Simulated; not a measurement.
Ti2FeNiSb2 (R3m) from a database of computed structures at its r2SCAN geometry, run at 4 levels of theory. Calculated for a static, non-magnetic cell.

The LDA input:
```yaml
crystal:
  lattice:
    - [2.0880057787, 1.2055106984, 6.7427718318]
    - [-2.0880057787, 1.2055106984, 6.7427718318]
    - [0.0, -2.4110213968, 6.7427718318]
  atoms:
    - { symbol: Ti, position: [0.6282552232, 0.6282552232, 0.6282552232] }
    - { symbol: Ti, position: [0.1209777331, 0.1209777331, 0.1209777331] }
    - { symbol: Fe, position: [0.0028393662, 0.0028393662, 0.0028393662] }
    - { symbol: Ni, position: [0.4988956815, 0.4988956815, 0.4988956815] }
    - { symbol: Sb, position: [0.8763154058, 0.8763154058, 0.8763154058] }
    - { symbol: Sb, position: [0.3727165901, 0.3727165901, 0.3727165901] }
kpoints:
  mp_grid: { grid: [8, 8, 8] }
  band_path:
    path:
      - [0.0, 0.0, 0.0]
      - [-0.5, -0.5, -0.5]
      - [-0.5, -0.1879762006, -0.8120237994]
      - [-0.1879762006, 0.1879762006, -0.5]
      - [0.0, 0.0, -0.5]
      - [0.0, 0.3439881003, -0.3439881003]
      - [-0.3439881003, 0.0, -0.6560118997]
      - [-0.5, 0.0, -0.5]
      - [0.0, 0.5, 0.5]
      - [0.28125, -0.40625, -0.40625]
    npoints: 1
hamiltonian:
  xc: lda
scf:
  occupations: { method: fixed }
  n_extra_bands: 5
output:
  forces: true
  stress: true
  eigenvalues: true
  write_density: true
  write_potential: true
  elf: true
  volumetric_format: npy
```

Main results, then, where recorded, the levels near the gap in eV from the Fermi energy (columns number the bands from 0), one row a point of the path (Γ, T, H₂, H₀, L, S₀, S₂, F, F, (0.281, -0.406, -0.406)):
```
Crystal: 6 atoms, lattice volume = 101.834 Å³
Symmetry: 6 space group operations
Space group: R3m (ITA 160)
```
```
Basis set: ecut = 420 eV, 1961 PW (Γ), FFT grids on a1−a2, a2, −a2+a3
k-points: 65 of 512 (time reversal used)
SCF 1 converged in 13 iterations: F = -27769.614900 eV  dr2 = 3.76e-9
Free energy (F): -27769.614900 eV
Fermi energy:    14.271252 eV
--- Forces (eV/Å), atoms counted from 1 ---
  atom   1  Ti      0.00000      0.00000    -0.00188
  atom   2  Ti      0.00000      0.00000    -0.03719
  atom   3  Fe      0.00000      0.00000      0.04068
  atom   4  Ni      0.00000      0.00000    -0.00738
  atom   5  Sb      0.00000      0.00000      0.02101
  atom   6  Sb      0.00000      0.00000    -0.01525
--- Stress (GPa, compression-positive) ---
       -6.594828       0.000000       0.000000
        0.000000      -6.594828       0.000000
        0.000000       0.000000      -6.771040
  P = ⅓ Tr σ = -6.6536 GPa (-66.536 kbar)
```
```tsv
band_40	band_41	band_42	band_43	band_44	band_45	band_46
-0.296	-0.177	-0.177	-0.100	1.556	1.556	1.637
-0.526	-0.526	-0.150	-0.150	1.476	1.476	1.629
-0.707	-0.645	-0.590	-0.296	1.064	1.382	1.528
-0.707	-0.645	-0.590	-0.296	1.064	1.382	1.528
-0.853	-0.783	-0.650	-0.231	1.075	1.307	1.497
-0.702	-0.638	-0.565	-0.309	1.087	1.379	1.525
-0.702	-0.638	-0.565	-0.309	1.087	1.379	1.525
-0.888	-0.784	-0.391	0.000	0.991	1.115	1.464
-0.888	-0.784	-0.391	0.000	0.991	1.115	1.464
-0.835	-0.726	-0.543	-0.275	0.947	1.178	1.584
```

LDA gives an indirect gap of 0.95 eV, from F to k = (0.281, -0.406, -0.406); the least direct gap is 0.99 eV at F.

PBE+SOC. Against the first input these blocks differ (the band path and keys that only write files left aside):
```yaml
hamiltonian:
  xc: pbe
scf:
  occupations: { method: fermi_dirac, width: 0.02 }
  n_extra_bands: 10
magnetization:
  noncollinear: true
  spin_orbit: true
```

```
Basis set: ecut = 420 eV, 1961 PW (Γ), FFT grids on a1−a3, a2−a3, a3
k-points: 65 of 512 (time reversal used)
SCF 1 converged in 18 iterations: F = -28297.438923 eV  dr2 = 9.58e-8
Free energy (F): -28297.438923 eV
Fermi energy:    15.099972 eV
--- Forces (eV/Å), atoms counted from 1 ---
  atom   1  Ti      0.00000      0.00000    -0.04673
  atom   2  Ti      0.00000      0.00000      0.07951
  atom   3  Fe      0.00000      0.00000    -0.05451
  atom   4  Ni      0.00000      0.00000      0.02216
  atom   5  Sb      0.00000      0.00000      0.01104
  atom   6  Sb      0.00000      0.00000    -0.01151
--- Stress (GPa, compression-positive) ---
        2.934868       0.000000       0.000000
        0.000000       2.934868       0.000000
        0.000000       0.000000       2.884728
  P = ⅓ Tr σ = 2.9182 GPa (29.182 kbar)
```

PBE+SOC gives an indirect gap of 0.96 eV, from F to k = (0.281, -0.406, -0.406); the least direct gap is 1.04 eV at F. The mean pressure at these positions is +2.92 GPa, compression counted positive.

Q: Another run on the same cell gave
```
Basis set: ecut = 500 eV, 2563 PW (Γ), FFT grids on a1−a2, a2, −a2+a3
k-points: 65 of 512 (time reversal used)
SCF 1 converged in 15 iterations: F = -28341.643747 eV  dr2 = 3.97e-8
Free energy (F): -28341.643747 eV
Fermi energy:    14.538057 eV
--- Forces (eV/Å), atoms counted from 1 ---
  atom   1  Ti      0.00000      0.00000    -0.00016
  atom   2  Ti      0.00000      0.00000      0.00126
  atom   3  Fe      0.00000      0.00000      0.00093
  atom   4  Ni      0.00000      0.00000    -0.00054
  atom   5  Sb      0.00000      0.00000    -0.00040
  atom   6  Sb      0.00000      0.00000    -0.00111
--- Stress (GPa, compression-positive) ---
       -0.009730       0.000000       0.000000
        0.000000      -0.009730       0.000000
        0.000000       0.000000      -0.004352
  P = ⅓ Tr σ = -0.0079 GPa (-0.079 kbar)
```
```tsv
band_40	band_41	band_42	band_43	band_44	band_45	band_46
-0.302	-0.200	-0.200	-0.106	1.743	1.743	1.791
-0.536	-0.536	-0.191	-0.191	1.664	1.664	1.810
-0.782	-0.723	-0.585	-0.297	1.208	1.541	1.732
-0.782	-0.723	-0.585	-0.297	1.208	1.541	1.732
-0.884	-0.874	-0.677	-0.267	1.221	1.502	1.665
-0.781	-0.704	-0.576	-0.298	1.234	1.533	1.735
-0.781	-0.704	-0.576	-0.298	1.234	1.533	1.735
-0.978	-0.842	-0.452	0.000	1.247	1.253	1.642
-0.978	-0.842	-0.452	0.000	1.247	1.253	1.642
-0.918	-0.752	-0.600	-0.306	1.094	1.402	1.775
```
Which level of theory gave it?

A: It is r2SCAN, on 8×8×8; the blocks that differ from the first input, but for the band path:
```yaml
hamiltonian:
  xc: r2scan
```
The r2SCAN gap is indirect, 1.09 eV (F to k = (0.281, -0.406, -0.406)), below the direct gap of 1.25 eV at F. The mean stress is close to zero (-0.01 GPa).

DDH-PBE0. Against the first input these blocks differ (the band path and keys that only write files left aside):
```yaml
crystal:
  # lattice and atoms as above
  host: atoms
kpoints:
  mp_grid: { grid: [4, 4, 4] }
hamiltonian:
  xc:
    exchange: pbe
    correlation: pbe
    exx: { coeff: inverse_dielectric }
```

```
ε∞ on k-mesh 4×4×4 of a primitive cell: xx 22.3193, yy 22.3193, zz 22.1580; 3/Tr ε∞, of that cell with its empty space = 0.04491250450772704
Basis set: ecut = 420 eV, 1961 PW (Γ), FFT grids on a1−a3, a2−a3, a3
k-points: 13 of 64 (time reversal used)
SCF 1 stopped early in 9 iterations: F = -28291.966262 eV  dr2 = 3.67e-5
SCF 2 stopped early in 11 iterations: F = -28292.303547 eV  dr2 = 1.50e-7
hybrid outer 1: dexx = +6.422e-4 eV, tail = 1.06e-6 eV
SCF 3 converged in 9 iterations: F = -28292.303545 eV  dr2 = 1.29e-9
hybrid outer 2: dexx = +2.341e-7 eV, tail = 3.40e-9 eV, Δε = 5.30e-4 eV, ΔF = 1.33e-3 eV/Å
Free energy (F): -28292.303545 eV
Fermi energy:    14.491725 eV
--- Forces (eV/Å), atoms counted from 1 ---
  atom   1  Ti      0.00000      0.00000    -0.00984
  atom   2  Ti      0.00000      0.00000      0.02028
  atom   3  Fe      0.00000      0.00000    -0.01868
  atom   4  Ni      0.00000      0.00000      0.01471
  atom   5  Sb      0.00000      0.00000      0.01428
  atom   6  Sb      0.00000      0.00000    -0.02074
--- Stress (GPa, compression-positive) ---
        1.899464       0.000000       0.000000
        0.000000       1.899464       0.000000
        0.000000       0.000000       1.669337
  P = ⅓ Tr σ = 1.8228 GPa (18.228 kbar)
```
```tsv
band_40	band_41	band_42	band_43	band_44	band_45	band_46
-0.296	-0.186	-0.186	-0.090	1.834	1.834	1.888
-0.521	-0.521	-0.174	-0.174	1.742	1.742	1.914
-0.779	-0.708	-0.611	-0.299	1.299	1.639	1.826
-0.779	-0.708	-0.611	-0.299	1.299	1.639	1.826
-0.912	-0.852	-0.681	-0.261	1.307	1.605	1.764
-0.777	-0.692	-0.596	-0.306	1.324	1.634	1.826
-0.777	-0.692	-0.596	-0.306	1.324	1.634	1.826
-0.966	-0.855	-0.436	0.000	1.300	1.348	1.752
-0.966	-0.855	-0.436	0.000	1.300	1.348	1.752
-0.900	-0.768	-0.596	-0.297	1.180	1.471	1.877
```

DDH-PBE0 gives an indirect gap of 1.18 eV, from F to k = (0.281, -0.406, -0.406); the least direct gap is 1.30 eV at F. The mean pressure at these positions is +1.8 GPa, compression counted positive. The stress of a hybrid is loosely converged here.

Small level splittings and stresses of the hybrids carry the error of their coarser meshes.

Totals of different functionals, or with and without spin-orbit coupling, can't be compared.

Only the levels marked +SOC include spin-orbit coupling.

Time and hardware: 8 timed runs behind this (inputs of 6 atoms) took 16 s to 3.2 min of wall time each (median 70 s), on 4 threads of Arm Neoverse V1. For example: LDA single point, 16 s; PBE band structure, 18 s; PBE relaxation, 25 s; r2SCAN single point, 41 s; r2SCAN relaxation, 1.7 min. Launch command: `dft run input.yaml --threads 4 --pin off --max-ram 5529MiB --backend cpu --events-out ev --progress --plain --runs-dir out`. This isn't a like-for-like benchmark. The machines were shared, so the times are rough. The program was a development build.
